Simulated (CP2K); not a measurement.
## NaF (Villiaumite) in CP2K: the effect of functional

Crystal: NaF (Villiaumite).

```
CELL_PARAMETERS angstrom
3.28098 0.00000 0.00000
1.64049 2.84141 0.00000
1.64049 0.94714 2.67891
ATOMIC_POSITIONS crystal
Na 0.00000 0.00000 0.00000
F 0.50000 0.50000 0.50000
```

Alike in all runs:

* Program: CP2K 2026.2
* Task: single point
* Potentials or basis: POTENTIAL_UZH Na GTH-PBE-q9, F GTH-PBE-q7; TZVP-MOLOPT-PBE-GTH basis
* Density cutoff: 19048 eV
* k mesh: 10 × 10 × 10
* Occupations: fermi-dirac, width 0.05 eV
* Spin: no spin polarisation

| functional | gap on the mesh (eV) | pressure (GPa) |
| --- | --- | --- |
| LDA | 5.81 | -3.4 |
| PBEsol | 6.11 | 0.5 |
| PW91 | ? | ? |
| BEEF-vdW | 6.69 | 3.9 |
| vdW-DF-cx | 6.48 | 2.2 |
| TASK | 10.00 | 12.5 |

What does the run with functional PW91 give?

gap on the mesh 6.32 eV; pressure 2.4 GPa.

Caveats: the potentials were made for another functional, which shifts forces and pressure; the basis of atomic orbitals isn't converged, which shifts pressures, moduli and gaps; the run breaks the cell's symmetry a little (some runs).

A k mesh can miss the band edges.

Runs at the PBE level aren't shown here.

Wall time of the runs with 2 atoms in the input: LDA single point, 42 s; PBEsol single point, 43 s; PW91 single point, 44 s; vdW-DF-cx single point, 47 s; BEEF-vdW single point, 51 s; TASK single point, 93 s. They ran on one thread of Arm Neoverse V2. This isn't a like-for-like benchmark. The hosts were shared, so the times are rough.
